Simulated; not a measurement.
A first try at an equation of state with a fit of AlAs, space group Fm-3m, using the DFT code, driven from Python.

The cells in order, each with its output:

```python
import dft as az
from ase.eos import EquationOfState
from ase.units import GPa
import numpy as np
```

```python
vectors0 = np.array([
    [0.0, 2.648456, 2.648456],
    [2.648456, 0.0, 2.648456],
    [2.648456, 2.648456, 0.0],
])
sites = [
    ("Al", (0.5, 0.5, 0.5)),
    ("As", (0.0, 0.0, 0.0)),
]
```

```python
def crystal_on(cell):
    crystal = az.Crystal(lattice=az.Lattice.of(cell))
    for symbol, position in sites:
        crystal = crystal.atom(symbol, position)
    return crystal
```

```python
# uniform scaling of the cell
volumes, energies = [], []
for scale in np.linspace(0.95, 1.07, 5):
    cell = vectors0 * scale ** (1 / 3)
    job = (
        crystal_on(cell).calculation()
        .functional("PBEsol")
        .occupations(az.OccupationsMethod.FIXED)
        .basis(500)
        .kpoints(6, 6, 6)
    )
    summary = job.run(threads=1, backend="cpu").report
    volumes.append(abs(np.linalg.det(cell)) / len(sites))
    energies.append(summary["free_energy_ev"] / len(sites))
    print(f"V = {volumes[-1]:8.4f} A^3/atom  F = {energies[-1]:.5f} eV/atom")
```

    RunWarning: iter 1: σ=0 fill of 9 bands saw a band overlap (occupied 10.2557 eV > unoccupied 7.9781 eV) — on an unconverged iterate often a transient of an unconverged empty band; one that stands at the close is told there (band_overlap_at_count); if the run [...]
    RunWarning: the bands overlap at the fill by count (9 filled at each k-point of a channel): the highest filled level, 10.311327 eV at k-index 8, stands 2.3849 eV over the lowest empty one, 7.926458 eV at k-index 12, so that a fill of the lowest levels lies [...]
    V =  17.6483 A^3/atom  F = -2668.91322 eV/atom
    V =  18.2056 A^3/atom  F = -2668.91228 eV/atom
    V =  18.7629 A^3/atom  F = -2668.90224 eV/atom
    V =  19.3202 A^3/atom  F = -2668.88453 eV/atom
    V =  19.8775 A^3/atom  F = -2668.86033 eV/atom

```python
eos = EquationOfState(volumes, energies, eos="murnaghan")
v0, e0, bulk = eos.fit()
print(f"V0 = {v0:.4f} A^3/atom, E0 = {e0:.5f} eV/atom, B = {bulk / GPa:.1f} GPa")
eos.plot("eos.png")
```

    V0 = 17.8708 A^3/atom, E0 = -2668.91404 eV/atom, B = 93.0 GPa
    <Axes: title={'center': 'murnaghan: E: -2668.914 eV, V: 17.871 Å$^3$, B: 93.015 GPa'}, xlabel='volume [Å$^3$]', ylabel='energy [eV]'>

No error stopped it. What is wrong with the input all the same?

The fault: fixed occupations, though the bands overlap at this level of theory. Mended:

```diff
--- before
+++ after
@@
         .functional("PBEsol")
-        .occupations(az.OccupationsMethod.FIXED)
+        .occupations("fermi_dirac", width=0.1)
         .basis(500)
```

Notebook, run cell by cell (the value of a cell's last expression is shown):

(earlier cells as before)

```python
# uniform scaling of the cell
volumes, energies = [], []
for scale in np.linspace(0.95, 1.07, 5):
    cell = vectors0 * scale ** (1 / 3)
    job = (
        crystal_on(cell).calculation()
        .functional("PBEsol")
        .occupations("fermi_dirac", width=0.1)
        .basis(500)
        .kpoints(6, 6, 6)
    )
    summary = job.run(threads=1, backend="cpu").report
    volumes.append(abs(np.linalg.det(cell)) / len(sites))
    energies.append(summary["free_energy_ev"] / len(sites))
    print(f"V = {volumes[-1]:8.4f} A^3/atom  F = {energies[-1]:.5f} eV/atom")
```

    V =  17.6483 A^3/atom  F = -2669.01859 eV/atom
    V =  18.2056 A^3/atom  F = -2669.02295 eV/atom
    V =  18.7629 A^3/atom  F = -2669.01802 eV/atom
    V =  19.3202 A^3/atom  F = -2669.00517 eV/atom
    V =  19.8775 A^3/atom  F = -2668.98558 eV/atom

```python
eos = EquationOfState(volumes, energies, eos="murnaghan")
v0, e0, bulk = eos.fit()
print(f"V0 = {v0:.4f} A^3/atom, E0 = {e0:.5f} eV/atom, B = {bulk / GPa:.1f} GPa")
eos.plot("eos.png")
```

    V0 = 18.1732 A^3/atom, E0 = -2669.02297 eV/atom, B = 87.8 GPa
    <Axes: title={'center': 'murnaghan: E: -2669.023 eV, V: 18.173 Å$^3$, B: 87.818 GPa'}, xlabel='volume [Å$^3$]', ylabel='energy [eV]'>

What to keep in mind:
- Total energies depend on the potentials; only differences at equal settings carry meaning.
- The mesh is modest for a metal, so energies can be off by several to tens of meV an atom and pressures by half a GPa or more; differences at equal mesh fare better.
- The structure comes from a database of computed cells and needn't be a stable or known phase.
- Wall time of the script: 3.9 s on 1 thread of Arm Neoverse V2, on a shared host, peak memory 0.35 GiB.
